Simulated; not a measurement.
CaF2 with Na replacing Ca: Gradients around a point defect

Defect: Na replacing Ca, cell charge -1, 24 atoms; a supercell of CaF2 (fluorite type, Fm-3m) built from a refined structure from the COD, with all atoms left at the host's positions.

Space group Fm-3m (No. 225); a = 10.9240 Å.

| site | Wyckoff | site symmetry | x | y | z |
| --- | --- | --- | --- | --- | --- |
| Na | 4a | m-3m | 0.0000 | 0.0000 | 0.0000 |
| Ca2 | 24d | m.mm | 0.2500 | 0.2500 | 0.0000 |
| Ca8 | 4b | m-3m | 0.5000 | 0.5000 | 0.5000 |
| F9 | 32f | .3m | 0.1250 | 0.1250 | 0.1250 |
| F12 | 32f | .3m | 0.6250 | 0.3750 | 0.3750 |

One atom of each set is listed; the run and its k-mesh use a cell of 24 atoms with edges of 7.72, 7.72, 7.72 Å.

Method: Kohn–Sham DFT, PBE, plane waves and PAW, scalar-relativistic, 420 eV cutoff, Γ-centred 3×3×3 k-points, Fermi–Dirac smearing 0.01 eV, cell charge -1.

V_zz is the principal component of the electric field gradient with the largest magnitude, η = (V_xx − V_yy)/V_zz and C_Q = eQV_zz/h.

Moments used: Q(23Na) = 104.0 mb; Q(43Ca) = -40.80 mb. A dash for C_Q marks nuclei without such a moment.

Q: List the sites by distance from the defect with their parameters.

A: The run is not spin-polarised.

```tsv
site	atoms alike	distance (Å)	to the next image (Å)	V_zz (10²¹ V/m²)	η	C_Q (MHz)
Na	1	0.00	7.72	0.00	–	0
F9	8	2.37	5.95	-1.21	0.00	–
Ca2	6	3.86	3.86	-0.73	0.92	0.718
F12	8	4.53	4.53	0.17	0.00	–
Ca8	1	5.46	5.46	0.00	–	0
```

In the pure host every site is cubic and has no gradient, so all of these come from the defect and its images.

The impurity has 8 F at 2.37 Å.

The defect repeats with the cell of 24 atoms, so it feels its images. Ca2, F12 and Ca8 lie about as near to a second image as to the first, so V_zz and η there (zeros too) aren't those beside a lone defect. A uniform background compensates the cell's charge. The neighbours have not yet relaxed around the defect (largest force 0.54 eV/Å), and relaxing can change the values around it severalfold. Where η is near 1 the sign of V_zz means little.

Time and hardware: the run behind this (24 atoms in its input) needed 9.5 s of wall time on one thread of Intel Xeon 6975P-C (Granite Rapids). Launch command: `dft run input.yaml --threads 1 --pin off --max-ram 2560MiB --backend cpu --events-out ev --progress --plain --runs-dir out`. The machine was shared, and the program was a development build.
